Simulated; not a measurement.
## AlH₃O₃: field gradients at two levels of theory

Cell: an entry of the Crystallography Open Database (COD; perhaps a calculated or model structure), its atoms then relaxed with PBE in this cell.

Space group P2_12_12_1 (No. 19); a = 5.0635, b = 5.1397, c = 7.2556 Å.

```csv
site,Wyckoff,site symmetry,x,y,z
Al,4a,1,0.7518,0.4997,0.0004
H5,4a,1,0.4649,0.7975,0.2533
H9,4a,1,0.2860,0.5417,0.5203
H13,4a,1,0.9196,0.8310,0.2014
O17,4a,1,0.3674,0.9631,0.2501
O21,4a,1,0.9154,0.8217,0.4409
O25,4a,1,0.9264,0.8193,0.0641
```

One atom of each set is listed.

First run. All values are calculated (DFT, PBE, plane waves and PAW, scalar-relativistic, 420 eV cutoff, Γ-centred 5×5×4 k-points, Fermi–Dirac smearing 0.02 eV), not measured.

```json
{"site": "Al", "V_zz (10²¹ V/m²)": "0.65", "η": "0.56"}
{"site": "H5", "V_zz (10²¹ V/m²)": "3.51", "η": "0.09"}
{"site": "H9", "V_zz (10²¹ V/m²)": "2.82", "η": "0.09"}
{"site": "H13", "V_zz (10²¹ V/m²)": "2.91", "η": "0.09"}
{"site": "O17", "V_zz (10²¹ V/m²)": "10.28", "η": "0.85"}
{"site": "O21", "V_zz (10²¹ V/m²)": "8.06", "η": "0.84"}
{"site": "O25", "V_zz (10²¹ V/m²)": "8.77", "η": "0.85"}
```

Second run. The same atoms and settings, except that the functional is r2SCAN and the cutoff is 500 eV.

**Question.** Given the first result, estimate the second.

**Answer.** 

```csv
site,V_zz,η,change of V_zz
Al,0.63,0.55,-0.02
H5,3.43,0.10,-0.08
H9,2.73,0.10,-0.09
H13,2.81,0.10,-0.10
O17,10.75,0.80,+0.47
O21,8.53,0.79,+0.47
O25,9.22,0.81,+0.45
```

The largest change of V_zz is on O21, from 8.06 to 8.53. In per cent, |V_zz| changes by -2 on Al, -3 to -2 on H, +5 to +6 on O (all sites that start above 0.5).

For the second run: The largest force is 0.4 eV/Å, so the atoms aren't at the calculated equilibrium and relaxing them would move these values. With these PAW files V_zz is typically within 2 to 3 % of all-electron values, but misses above 10 % occur on Al.

Of two timed runs behind this (inputs of 28 atoms), the shorter needed 98 s of wall time and the longer 2.7 min, on one thread of Arm Neoverse V2. Launch command: `dft run input.yaml --threads 1 --pin off --max-ram 3072MiB --backend cpu --events-out ev --progress --plain --runs-dir out`. The hosts were shared with other jobs. The program was a development build.
